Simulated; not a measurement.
# SnPt (P6_3/mmc): reference runs, part 2 of 2

### 3 Single point, PBE (atoms moved at random, drawn with an rms of 0.05 Å)

The input, input.yaml:

```yaml
crystal:
  lattice:
    - [4.1014, 0.0, 0.0]
    - [-2.0507, 3.5519165911, 0.0]
    - [0.0, 0.0, 5.4405]
  atoms:
    - { symbol: Pt, position: [-0.003976, 0.005026, 0.508913] }
    - { symbol: Pt, position: [0.000177, 0.000344, -0.001176] }
    - { symbol: Sn, position: [0.646489, 0.322681, 0.761662] }
    - { symbol: Sn, position: [0.331971, 0.675044, 0.252907] }
hamiltonian:
  xc: pbe
  pseudopotentials: { kind: paw }
kpoints:
  mp_grid: { grid: [8, 8, 5] }
scf:
  occupations: { method: fermi_dirac, width: 0.05 }
output:
  forces: true
  stress: true
  eigenvalues: true
  write_density: true
  write_potential: true
  elf: true
  volumetric_format: npy
```

Potentials or basis: built-in PAW.

Run with:

```
$ dft run input.yaml --threads 2 --pin off --max-ram 5120MiB --backend cpu --events-out ev --progress --plain --runs-dir out
```

Output:

```text
Warning: RAYON_NUM_THREADS=2 ignored (pool sized by the plan → 2); use --threads N
Engine: dft, aarch64-unknown-linux-gnu
Pseudopotentials: kind: paw
Pseudopotential: Pt, paw, valence charge 18, recommended cutoff 420 eV (normal), Pt.paw
Pseudopotential: Sn, paw, valence charge 14, recommended cutoff 420 eV (normal), Sn.paw
Functional definition: PBE
  parameter kappa = 0.804
  parameter beta = 0.06672455060314922
  exchange = pbe_x(kappa = kappa, mu = beta*pi^2/3)
  correlation = pbe_c(beta = beta)
Crystal: 4 atoms, lattice volume = 79.256 Å³
Basis set: ecut = 420 eV, 1555 PW (Γ), exchange–correlation on 60×60×80 points (8 copies of the dense FFT grid, shifted against one another)
Bands: 39, of which v1, the nominal top of the filled ones, is band 32 counted from 1 (31 counted from 0)
Symmetry: 1 space group operations
[... 30 lines left out ...]
  E_nonlocal   = 335.929218
  E_hartree    = 2514.200863
  E_xc         = -1290.770524
  E_vxc        = -801.286799  (∫ρ·V_xc dr)
  E_paw        = -27188.450702  (= ΣΔE_a)
  E_vpaw       = -1300.291047  (= ΣTr[D̂ρ^β])
  E_aug_tail   = 0.000416  (compensation charges beyond the density's cutoff)
  E_ewald      = -7678.380597
  E_smearing   = -0.008128  (= −TS)
  E_closure    = -0.000000  (closes the sum)
  Σ components = -37096.581290   (vs F -37096.581290, Δ=0.00e0)
--- Forces (eV/Å), atoms counted from 1 ---
  atom   1  Pt    -0.18605132    -0.13846149    -0.73089783
  atom   2  Pt    -0.38972711    -0.12762312     0.90965979
  atom   3  Sn     0.53503450     0.49263193    -0.36321485
  atom   4  Sn     0.04073835    -0.22654906     0.18444886
  max |Σ_I F_I| component: 5.58e-6 eV/Å
--- Stress (GPa, compression-positive) ---
        9.512457       0.968703      -0.133868
        0.968703       6.609577      -0.194654
       -0.133868      -0.194654       8.251639
  P = ⅓ Tr σ = 8.1246 GPa (81.246 kbar)
--- Band table (eV; the first three rows and the last of 162) ---
  k-point 0: bands = ["-82.2256", "-82.1349", "-36.6912", "-36.4697", "-36.4310", "-36.3689", "-36.3551", "-36.3247", "-5.1106", "-5.1053", "-5.0612", "-5.0558", "-5.0508", "-5.0330", "-5.0314", "-5.0292", "-5.0129", "-5.0015", "5.0488", "10.0371", "10.2730", "10.7589", "11.0333", "11.1408", "12.2423", "12.2910", "13.2216", "13.2313", "14.5105", "14.5598", "17.7315", "18.1696", "18.4549", "20.3098", "21.3569", "21.7461", "21.9506", "22.4333", "23.0708"]
  k-point 1: bands = ["-82.2254", "-82.1351", "-36.6638", "-36.4690", "-36.4303", "-36.3919", "-36.3606", "-36.3259", "-5.1028", "-5.0991", "-5.0624", "-5.0571", "-5.0491", "-5.0333", "-5.0316", "-5.0302", "-5.0177", "-5.0082", "5.2840", "8.4958", "11.0312", "11.1964", "11.3102", "11.8038", "12.3785", "12.4190", "13.0051", "13.0091", "14.0923", "14.1508", "17.1473", "18.7654", "19.0060", "20.1761", "20.9002", "21.6090", "21.7785", "22.9596", "23.1764"]
  k-point 2: bands = ["-82.2251", "-82.1355", "-36.5989", "-36.4692", "-36.4563", "-36.4283", "-36.3629", "-36.3275", "-5.0845", "-5.0831", "-5.0685", "-5.0642", "-5.0458", "-5.0348", "-5.0328", "-5.0316", "-5.0253", "-5.0204", "5.9645", "7.0786", "11.6714", "11.7618", "11.8018", "12.4090", "12.4483", "12.5029", "12.7735", "12.7881", "13.4004", "13.4312", "16.9826", "18.3822", "19.9828", "20.1177", "21.0974", "21.1183", "22.0644", "23.3541", "23.4804"]
  k-point 161: bands = ["-82.2250", "-82.1354", "-36.5986", "-36.4705", "-36.4564", "-36.4297", "-36.3645", "-36.3290", "-5.0918", "-5.0798", "-5.0717", "-5.0633", "-5.0575", "-5.0367", "-5.0165", "-5.0096", "-5.0023", "-4.9981", "8.0176", "8.2926", "10.2029", "10.9071", "11.7192", "11.9009", "12.5390", "12.8670", "13.2954", "13.3967", "13.5797", "13.6782", "13.7995", "14.0988", "17.4058", "18.9848", "19.5244", "20.3439", "21.6115", "22.4158", "25.5523"]
```

v_z.tsv:

```text
# z_ang	v_es[eV]	v_tot[eV]
# format = dft-planar-average/11
# xc	pbe
# density_cutoff_ev	1680
# datasets	Pt=:simpson_from_first_knot:soft	Sn=:simpson_from_first_knot:soft
# lattice	4.101400000	0.000000000	0.000000000
# lattice	-2.050700000	3.551916591	0.000000000
# lattice	0.000000000	0.000000000	5.440500000
# sites	4
# site	78	-0.026613985	0.017851933	2.768741176
# site	78	0.000020507	0.001221859	-0.006398028
# site	50	1.989788058	1.146135998	4.143822111
# site	50	-0.022766871	2.397699983	1.375940533
0.000000	5.439581e0	-7.198067e0
0.136013	5.785343e0	-6.759455e0
0.272025	6.500684e0	-5.827357e0
0.408037	7.369413e0	-4.636942e0
0.544050	8.361551e0	-3.299866e0
0.680063	9.628514e0	-1.802275e0
[... 32 lines left out ...]
5.168475	5.966469e0	-6.486991e0
5.304487	5.544213e0	-7.061642e0
```

It took 30 s on 2 threads of Arm Neoverse V1, shared host; peak memory 0.6 GiB.

What came out:

```yaml
Free_energy: -37096.5813 eV
Pressure: 8.1 GPa
Largest_force: 0.998 eV/Å
Band_gap_on_the_k_mesh: none (metal or under the smearing width)
```

Forces on the atoms (eV/Å):
```
Pt  -0.186 -0.138 -0.731
Pt  -0.390 -0.128  0.910
Sn   0.535  0.493 -0.363
Sn   0.041 -0.227  0.184
```

Stress tensor (GPa, compression positive):
```
 9.51  0.97 -0.13
 0.97  6.61 -0.19
-0.13 -0.19  8.25
```

The run has no spin-orbit coupling, so splittings on Pt are missing.

### 4 Single point, PBE, 18.63 Å³/atom (volume scaled by 0.94)

The input, input.yaml:

```yaml
crystal:
  lattice:
    - [4.0176744663, 0.0, 0.0]
    - [-2.0088372331, 3.479408152, 0.0]
    - [0.0, 0.0, 5.3294382245]
  atoms:
    - { symbol: Pt, position: [0.0, 0.0, 0.5] }
    - { symbol: Pt, position: [0.0, 0.0, 0.0] }
    - { symbol: Sn, position: [0.6666666667, 0.3333333333, 0.75] }
    - { symbol: Sn, position: [0.3333333333, 0.6666666667, 0.25] }
hamiltonian:
  xc: pbe
  pseudopotentials: { kind: paw }
kpoints:
  mp_grid: { grid: [8, 8, 5] }
scf:
  occupations: { method: fermi_dirac, width: 0.05 }
output:
  forces: true
  stress: true
  eigenvalues: true
  write_density: true
  write_potential: true
  elf: true
  volumetric_format: npy
```

Run with:

```
$ dft run input.yaml --threads 2 --pin off --max-ram 5120MiB --backend cpu --events-out ev --progress --plain --runs-dir out
```

It took 3 s on 2 threads of Arm Neoverse V1, shared host; peak memory 0.39 GiB.

Results (log left out):

| Quantity | Value |
| --- | --- |
| Free energy | -37096.2407 eV |
| Pressure | 19.8 GPa |
| Band gap on the k mesh | none (metal or under the smearing width) |

### 5 Single point, PBE, 19.02 Å³/atom (volume scaled by 0.96)

input.yaml, as its differences from that of step 4:

```diff
@@ -2,5 +2,5 @@
   lattice:
-    - [4.0176744663, 0.0, 0.0]
-    - [-2.0088372331, 3.479408152, 0.0]
-    - [0.0, 0.0, 5.3294382245]
+    - [4.0459688807, 0.0, 0.0]
+    - [-2.0229844403, 3.5039118336, 0.0]
+    - [0.0, 0.0, 5.3669707162]
   atoms:
@@ -21,5 +21 @@
   eigenvalues: true
-  write_density: true
-  write_potential: true
-  elf: true
-  volumetric_format: npy
```

Run with:

```
$ dft run input.yaml --threads 2 --pin off --max-ram 5120MiB --backend cpu --events-out ev --progress --plain --runs-dir out
```

It took 2.3 s on 2 threads of Arm Neoverse V1, shared host; peak memory 0.39 GiB.

Results (log left out):

```yaml
Free_energy: -37096.4141 eV
Pressure: 15.3 GPa
Band_gap_on_the_k_mesh: none (metal or under the smearing width)
```

### 6 Single point, PBE, 19.42 Å³/atom (volume scaled by 0.98)

input.yaml, as its differences from that of step 5:

```diff
@@ -2,5 +2,5 @@
   lattice:
-    - [4.0459688807, 0.0, 0.0]
-    - [-2.0229844403, 3.5039118336, 0.0]
-    - [0.0, 0.0, 5.3669707162]
+    - [4.0738729961, 0.0, 0.0]
+    - [-2.036936498, 3.5280775064, 0.0]
+    - [0.0, 0.0, 5.403985477]
   atoms:
```

Potentials or basis: built-in PAW.

Run with:

```
$ dft run input.yaml --threads 2 --pin off --max-ram 5120MiB --backend cpu --events-out ev --progress --plain --runs-dir out
```

Run time: 2.4 s. Hardware: 2 threads of Arm Neoverse V1, shared host; peak memory 0.39 GiB.

The run converged. Its results:

```
Free energy            : -37096.5452 eV
Pressure               : 11.3 GPa
Band gap on the k mesh : none (metal or under the smearing width)
```

### 7 Single point, PBE, 19.81 Å³/atom

input.yaml, as its differences from that of step 6:

```diff
@@ -2,5 +2,5 @@
   lattice:
-    - [4.0738729961, 0.0, 0.0]
-    - [-2.036936498, 3.5280775064, 0.0]
-    - [0.0, 0.0, 5.403985477]
+    - [4.1014, 0.0, 0.0]
+    - [-2.0507, 3.5519165911, 0.0]
+    - [0.0, 0.0, 5.4405]
   atoms:
@@ -21 +21,5 @@
   eigenvalues: true
+  write_density: true
+  write_potential: true
+  elf: true
+  volumetric_format: npy
```

Run with:

```
$ dft run input.yaml --threads 2 --pin off --max-ram 5120MiB --backend cpu --events-out ev --progress --plain --runs-dir out
```

It took 3.4 s on 2 threads of Arm Neoverse V1, shared host; peak memory 0.4 GiB.

The run converged. Its results:

| Item | Value |
| --- | --- |
| Free energy | -37096.6386 eV |
| Pressure | 7.7 GPa |
| Band gap on the k mesh | none (metal or under the smearing width) |

### 8 Single point, PBE, 20.21 Å³/atom (volume scaled by 1.02)

input.yaml, as its differences from that of step 7:

```diff
@@ -2,5 +2,5 @@
   lattice:
-    - [4.1014, 0.0, 0.0]
-    - [-2.0507, 3.5519165911, 0.0]
-    - [0.0, 0.0, 5.4405]
+    - [4.128562381, 0.0, 0.0]
+    - [-2.0642811905, 3.5754399031, 0.0]
+    - [0.0, 0.0, 5.4765308514]
   atoms:
```

Run with:

```
$ dft run input.yaml --threads 2 --pin off --max-ram 5120MiB --backend cpu --events-out ev --progress --plain --runs-dir out
```

It took 3.4 s on 2 threads of Arm Neoverse V1, shared host; peak memory 0.4 GiB.

It converged, with:

```yaml
Free_energy: -37096.6987 eV
Pressure: 4.5 GPa
Band_gap_on_the_k_mesh: none (metal or under the smearing width)
```

### 9 Single point, PBE, 20.61 Å³/atom (volume scaled by 1.04)

input.yaml, as its differences from that of step 8:

```diff
@@ -2,5 +2,5 @@
   lattice:
-    - [4.128562381, 0.0, 0.0]
-    - [-2.0642811905, 3.5754399031, 0.0]
-    - [0.0, 0.0, 5.4765308514]
+    - [4.1553719788, 0.0, 0.0]
+    - [-2.0776859894, 3.5986576959, 0.0]
+    - [0.0, 0.0, 5.5120937365]
   atoms:
@@ -21,5 +21 @@
   eigenvalues: true
-  write_density: true
-  write_potential: true
-  elf: true
-  volumetric_format: npy
```

Potentials or basis: built-in PAW.

Run with:

```
$ dft run input.yaml --threads 2 --pin off --max-ram 5120MiB --backend cpu --events-out ev --progress --plain --runs-dir out
```

It took 2.7 s on 2 threads of Arm Neoverse V1, shared host; peak memory 0.4 GiB.

The run converged. Its results:

```yaml
Free_energy: -37096.7291 eV
Pressure: 1.7 GPa
Band_gap_on_the_k_mesh: none (metal or under the smearing width)
```

### 10 Single point, PBE, 21.00 Å³/atom (volume scaled by 1.06)

input.yaml, as its differences from that of step 9:

```diff
@@ -2,5 +2,5 @@
   lattice:
-    - [4.1553719788, 0.0, 0.0]
-    - [-2.0776859894, 3.5986576959, 0.0]
-    - [0.0, 0.0, 5.5120937365]
+    - [4.1818400299, 0.0, 0.0]
+    - [-2.0909200149, 3.6215797005, 0.0]
+    - [0.0, 0.0, 5.5472035604]
   atoms:
```

Run with:

```
$ dft run input.yaml --threads 2 --pin off --max-ram 5120MiB --backend cpu --events-out ev --progress --plain --runs-dir out
```

It took 2.7 s on 2 threads of Arm Neoverse V1, shared host; peak memory 0.4 GiB.

Results (log left out):

```yaml
Free_energy: -37096.7333 eV
Pressure: -0.8 GPa
Band_gap_on_the_k_mesh: none (metal or under the smearing width)
```

### 11 Equation of state, PBE

Potentials or basis: built-in PAW.

No new run: the results of the series are fitted here.

What came out:

```yaml
Equilibrium_volume: 20.87 Å³/atom
Bulk_modulus_at_fixed_shape_and_positions: 129 GPa
Pressure_derivative_of_the_bulk_modulus: 5.3
```

Energy against volume, from the lowest point:
```
volume (Å³/atom)  energy (meV/atom)
          18.625             123.14
          19.022              79.78
          19.418              47.02
          19.814              23.66
          20.210               8.65
          20.607               1.04
          21.003               0.00
```

Caveat: the cell was scaled at fixed shape and fractional positions, which overstates the stiffness of a crystal with free parameters, most of all of layers and chains. The run has no spin-orbit coupling, so splittings on Pt are missing.

### 12 The runs side by side

| task | cell | gap on the mesh (eV) | pressure (GPa) |
| --- | --- | --- | --- |
| single point | as given | none | 7.7 |
| single point | atoms moved at random, drawn with an rms of 0.05 Å | none | 8.1 |
| equation of state | as given | - | - |

Alike in all rows: level PBE; potentials or basis built-in PAW; no spin polarisation; k mesh 8 × 8 × 5; cutoff (eV) 420; smearing fermi-dirac 0.05 eV.

Caveats: the cell was scaled at fixed shape and fractional positions, which overstates the stiffness of a crystal with free parameters, most of all of layers and chains (some runs).

Absolute energies hang on the potentials; compare differences alone.
